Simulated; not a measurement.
## Magnetic orders of FeCuNi

The calculation used DFT PBE, scalar-relativistic, plane waves, PAW.

```
Fe Cu Ni
1.0
     2.47292    0.00000    0.00000
    -1.23646    2.14161    0.00000
     0.00000    0.00000    6.17562
Fe Cu Ni
1 1 1
Direct
  0.00000 0.00000 0.34238
  0.33333 0.66667 0.99986
  0.66667 0.33333 0.65777
```

```
plane-wave cutoff                               : 420 eV
Γ-centred k-mesh                                : 18×18×8
occupation rule                                 : Gaussian smearing, 0.1 eV
list of starting moments (μB, in atom order)    : 4 0 2
check for lower electronic states after the SCF : off
```

All runs keep this geometry, which isn't relaxed for the lowest state (largest force there 0.530 eV/Å, pressure 11.2 GPa) and needn't be a stable compound; relaxing each order would shift the differences by some 30 meV/atom, going by the pressures and a bulk modulus of about 150 GPa. Signs run over the atoms with starting moments. The large starts are 5 0 3.5 μB. The small starts are 0.5 0 0.5 μB. Site moments are spin moments in atom-centred spheres that scale with the neighbour distance. The states are those that the runs reached from these starts; a lower one can exist.

**Question.** Starts tried: no spin; ferromagnetic; large parallel starting moments; ferrimagnetic in the cell, signs +-; small parallel starting moments. Which state comes out lowest, and what are the moments?

**Answer.** The lowest state is ferromagnetic, reached from every spin-polarised start, with site moments (μB) Fe +2.39, Ni +0.63.

```tsv
start	ends	energy above lowest (meV/atom)	site moments (μB)	gap on mesh (eV)	P (GPa)
no spin	non-magnetic	121	none over 0.05	metal	1.8
ferromagnetic	ferromagnetic	0.00	Fe +2.39, Ni +0.63	metal	11.2
large parallel starting moments	ferromagnetic	0.00	Fe +2.39, Ni +0.63	metal	11.2
ferrimagnetic in the cell, signs +-	ferromagnetic	0.00	Fe +2.39, Ni +0.63	metal	11.2
small parallel starting moments	ferromagnetic	0.00	Fe +2.39, Ni +0.63	metal	11.2
```

Cost: 5 runs of about 9.5 core-minutes in all, on AMD EPYC 7R43 (Zen 3) (shared hosts).